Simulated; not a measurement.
CaGe2Pd2, 5 atoms in the cell. The structure is tetragonal, space group I4/mmm (No. 139). The conventional cell has a = 4.309 Å, b = 4.309 Å, c = 10.112 Å, α = 90.00°, β = 90.00°, γ = 90.00°. Pd (site symmetry -4m2) has 4 Ge at 2.50 Å as nearest neighbours. Ge (site symmetry 4mm) has 1 Ge at 2.50 Å and 4 Pd at 2.50 Å as nearest neighbours. Ca (site symmetry 4/mmm) has 8 Ge at 3.29 Å and 8 Pd at 3.32 Å as nearest neighbours. The cell is a database's computed one.

* Program: an electronic-structure code
* Task: band structure
* Functional: PBEsol
* Potentials or basis: built-in PAW
* Cutoff: 420 eV (not typed: the program's choice for these potentials)
* k mesh: 7 × 7 × 7
* Occupations: fermi-dirac, width 0.05 eV
* Spin: spin-orbit coupling, no magnetisation
* Path: [["G", "X", "Y", "S", "G", "Z", "S1", "N", "P", "Y1", "Z"], ["X", "P"]]
* Points for each segment of the path: 14

Potentials or basis: built-in PAW.

Run with:

```bash
$ dft run input.yaml --threads 2 --pin off --max-ram 5632MiB --backend cpu --events-out ev --progress --plain --runs-dir out
```

Hardware: 2 threads of Intel(R) Xeon(R) 6975P-C (Granite Rapids) (shared host).

Problem. Estimate the wall time of this run.

Solution. Wall time 110 s on 2 threads of Intel(R) Xeon(R) 6975P-C (Granite Rapids), on a shared host, peak memory 1.4 GiB. Counts: scf iterations 12, plane waves 1825, k points 40, bands 86.
